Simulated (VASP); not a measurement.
K2BrCl, 4 atoms in the cell. The typed cell holds 4 atoms: a = 7.917 Å, b = 7.917 Å, c = 7.917 Å, α = 33.48°, β = 33.48°, γ = 33.48°. The cell comes from a database or a generator and needn't be the stable form of this composition. The cell isn't the ideal one: atoms moved at random, drawn with an rms of 0.05 Å.

- Program: VASP 6.6.1
- Task: single point
- Functional: PBE
- Potentials or basis: VASP PAW PBE potentials, release 64 (Br, K_sv, Cl)
- Cutoff: 520 eV
- k mesh: 7 × 7 × 7
- Occupations: fermi-dirac, width 0.05 eV
- Spin: no spin polarisation
- Further INCAR settings: ALGO = Normal; EDIFF = 1e-07; NBANDS = 24

Potentials or basis: VASP PAW PBE potentials, release 64 (Br, K_sv, Cl).

Run with:

```bash
$ cat potpaw_PBE.64/Br/POTCAR potpaw_PBE.64/K_sv/POTCAR potpaw_PBE.64/Cl/POTCAR > POTCAR
$ mpirun -np 1 vasp_std > vasp.out
```

Hardware: 1 thread of Intel(R) Xeon(R) Platinum 8559C (Emerald Rapids), on a shared host.

**Question.** How long does it take, and how much memory?

**Answer.** It took 22 min on 1 thread of Intel(R) Xeon(R) Platinum 8559C (Emerald Rapids), with other jobs on the host, peak memory 0.85 GiB. Counts: scf iterations 16, k points 172.
